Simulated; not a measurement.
# Energy landscape near a CsS structure

These are results of an electronic-structure code, DFT PBE, scalar-relativistic, plane waves, PAW, not measurements.

Plane waves to 420 eV, a k mesh through Γ of 6×6×6 on the computed 4-atom cell and Gaussian smearing (0.02 eV); no spin polarisation.

Reference cell:

```xyz
4
Lattice="-2.6160 3.4960 4.8075 2.6160 -3.4960 4.8075 2.6160 3.4960 -4.8075" Properties=species:S:1:pos:R:3 pbc="T T T"
Cs    0.0000    3.4960    2.7047
Cs    2.6160    0.0000    2.1028
S     0.0000    5.9397    0.0000
S     0.0000    1.0523    0.0000
```

Each variant moves atoms of this cell by the vectors given, if any (Å), and then applies a symmetric strain (tensor components, Cartesian axes). The reference cell isn't relaxed at this level. Energies are per atom at zero smearing, counted from the lowest variant. Pressure is positive in compression.

1. strain (xx yy zz yz xz xy, %) -2.50 -5.15 -1.80 0.00 0.00 0.00; moves: Cs1 (0.000, 0.000, -0.106); Cs2 (0.000, 0.000, 0.106); S3 (0.000, -0.337, 0.000); S4 (0.000, 0.337, 0.000)
2. strain (xx yy zz yz xz xy, %) 5.99 2.95 5.91 0.00 0.00 -0.37; moves: Cs1 (-0.026, -0.122, 0.047); Cs2 (-0.026, -0.122, -0.047); S3 (-0.082, 0.105, 0.000); S4 (0.134, 0.138, 0.000)
3. strain (xx yy zz yz xz xy, %) 2.11 1.31 3.21 0.00 0.00 0.00; moves: Cs1 (0.000, 0.000, 0.120); Cs2 (0.000, 0.000, -0.120); S3 (0.000, -0.075, 0.000); S4 (0.000, 0.075, 0.000)
4. strain (xx yy zz yz xz xy, %) 4.48 3.16 4.34 0.00 0.00 2.00; moves: Cs1 (-0.142, 0.004, -0.037); Cs2 (-0.142, 0.004, 0.037); S3 (0.110, -0.054, 0.000); S4 (0.173, 0.046, 0.000)
5. strain (xx yy zz yz xz xy, %) -1.14 0.26 4.06 -1.77 -0.69 -0.81; moves: Cs1 (-0.064, 0.055, -0.028); Cs2 (0.069, 0.101, 0.136); S3 (0.077, 0.013, -0.083); S4 (-0.082, -0.169, -0.024)
6. strain (xx yy zz yz xz xy, %) 1.47 5.17 3.78 0.00 -0.85 0.00; moves: Cs1 (-0.312, 0.000, -0.240); Cs2 (0.139, 0.000, 0.160); S3 (0.087, 0.127, 0.040); S4 (0.087, -0.127, 0.040)

```json
{"result": "A", "ΔE (meV/atom)": "84.5", "P (GPa)": "0.67", "largest force (eV/Å)": "3.64", "gap on mesh (eV)": "1.40"}
{"result": "B", "ΔE (meV/atom)": "26.6", "P (GPa)": "-1.64", "largest force (eV/Å)": "1.23", "gap on mesh (eV)": "1.60"}
{"result": "C", "ΔE (meV/atom)": "15.0", "P (GPa)": "-1.58", "largest force (eV/Å)": "0.79", "gap on mesh (eV)": "1.73"}
{"result": "D", "ΔE (meV/atom)": "0.0", "P (GPa)": "-1.30", "largest force (eV/Å)": "1.27", "gap on mesh (eV)": "1.58"}
{"result": "E", "ΔE (meV/atom)": "76.3", "P (GPa)": "1.60", "largest force (eV/Å)": "3.99", "gap on mesh (eV)": "1.58"}
{"result": "F", "ΔE (meV/atom)": "231.3", "P (GPa)": "0.20", "largest force (eV/Å)": "2.65", "gap on mesh (eV)": "0.49"}
```

Question: Which variant gave which result?

Answer: A is 6, B is 4, C is 2, D is 3, E is 5, F is 1.

Spin-orbit coupling is left out, which matters for the bands of heavy elements.

Run times: 6 timed runs behind this (PBE single point; inputs of 4 atoms) took 3.9 to 14 s of wall time each (median 9.8 s), on one thread (processor not recorded). Launch command: `dft run input.yaml --threads 1 --pin off --max-ram 1331MiB --backend cpu --events-out ev --progress --plain --runs-dir out`. The program was a development build.
